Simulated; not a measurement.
# Structures of Ba$_{2}$Bi: which is lowest?

Plane-wave DFT with scalar-relativistic PAW potentials, cutoff 420 eV, Γ-centred meshes chosen by cell and gap, Gaussian smearing with energies taken to zero width. Every cell was relaxed (cell and atoms) in a run of its own, within the symmetry of its start. Functional: PBEsol.

Relaxed structures (starts from databases or built by putting these elements on another compound's sites):
A. R-3m, 3 atoms in the computed cell, a = 5.005 Å, c = 24.456 Å; sites (symmetry × multiplicity) Ba 3m × 6, Bi -3m × 3; start: built
B. I4/mmm, 6 atoms in the computed cell, a = 5.206 Å, c = 19.018 Å; sites (symmetry × multiplicity) Ba 4mm × 4 + mmm. × 4, Bi 4mm × 4; start: built

**Question.** Rank them by energy. Could pressure change the order?

**Answer.**
| structure | group | E − E(lowest) (meV/atom) | V (Å³/atom) | gap on mesh (eV) |
| --- | --- | --- | --- | --- |
| B | I4/mmm | 0.0 | 42.95 | 0.00 |
| A | R-3m | 171 | 58.94 | 0.00 |

B is lowest, 171 meV/atom under A. The lowest is also the densest of these, so pressure wouldn't bring one of the others in at first order. Other structures may lie lower than all of these, and vibrations aren't counted.

Spin-orbit coupling is left out, which matters for the bands of heavy elements. For Tl, Pb and Bi spin-orbit coupling shifts energies too.

Time and hardware: of two timed runs behind this (PBEsol cell relaxation; inputs of 3 to 6 atoms), the shorter needed 2.9 min of wall time and the longer 3.2 min, on one thread of Intel Xeon 6975P-C (Granite Rapids), where recorded. Some hosts were shared, so the times are rough. The program was a development build.
